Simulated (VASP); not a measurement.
SiC (Moissanite 3C):

```
Si C
1.0
     0.00000    2.17900    2.17900
     2.17900    0.00000    2.17900
     2.17900    2.17900    0.00000
Si C
1 1
Cartesian
  0.0000 0.0000 0.0000
  3.2685 3.2685 3.2685
```

Base run:

```yaml
Program: VASP 6.6.1
Functional: LDA
Potentials_or_basis: VASP PAW LDA potentials, release 64 (Si, C)
Cutoff: 520 eV
k_mesh: 10 × 10 × 10
Occupations: fermi-dirac, width 0.05 eV
Spin: no spin polarisation
```

Its results: band gap on the k mesh 1.30 eV, indirect (least direct gap 4.50 eV); electronic dielectric tensor (diagonal) 7.02.

The run is repeated on the same cell with these changes: functional from LDA to PBE; potentials or basis from VASP PAW LDA potentials, release 64 (Si, C) to VASP PAW PBE potentials, release 64 (Si, C). What comes out?

Band gap on the k mesh 1.36 eV, indirect (least direct gap 4.54 eV); electronic dielectric tensor (diagonal) 7.00.

A k mesh can miss the band edges.

Of two timed runs behind this (inputs of 2 atoms), the shorter needed 85 s of wall time and the longer 95 s, on one MPI rank of Intel Xeon Platinum 8375C (Ice Lake). Launch command: `mpirun -np 1 vasp_std > vasp.out`. The hosts were shared, so the times are rough.
